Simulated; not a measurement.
The system is Zn2SeS.

```
CELL_PARAMETERS angstrom
1.95375 1.12800 6.38365
-1.95375 1.12800 6.38365
0.00000 -2.25600 6.38365
ATOMIC_POSITIONS crystal
Se 0.62453 0.62453 0.62453
Zn 0.49638 0.49638 0.49638
Zn 0.00374 0.00374 0.00374
S 0.12535 0.12535 0.12535
```

The cell comes from a database or a generator and needn't be the stable form of this composition.

Base run:

- Program: an electronic-structure code
- Functional: PBEsol
- Potentials or basis: built-in PAW
- Cutoff: 420 eV
- Density cutoff: 1680 eV
- k mesh: 8 × 8 × 8
- Occupations: fermi-dirac, width 0.05 eV
- Spin: no spin polarisation

Its results: band gap on the k mesh 1.37 eV, direct; pressure -1.2 GPa; largest force 0.018 eV/Å.

**Question.** The run is repeated on the same cell with these changes: functional from PBEsol to r2SCAN; cutoff from 420 eV to 500 eV; density cutoff from 1680 eV to 2000 eV. What comes out?

**Answer.** Band gap on the k mesh 2.04 eV, direct; pressure 0.1 GPa; largest force 0.017 eV/Å.

r2SCAN gives the wider gap, since meta-GGAs in the generalised Kohn-Sham scheme recover part of the derivative discontinuity.

Caveats: the PAW data sets come from PBE, with cores solved anew for the run's functional, which leaves a small shift of forces and pressure.

Not every run made on this cell is shown here.

Wall time of the runs with 4 atoms in the input: PBEsol band structure, 25 s; r2SCAN band structure, 50 s. They ran on 2 threads of Arm Neoverse V1. Launch command: `dft run input.yaml --threads 2 --pin off --max-ram 5632MiB --backend cpu --events-out ev --progress --plain --runs-dir out`. This isn't a like-for-like benchmark. The hosts were shared, so the times are rough. The program was a development build.
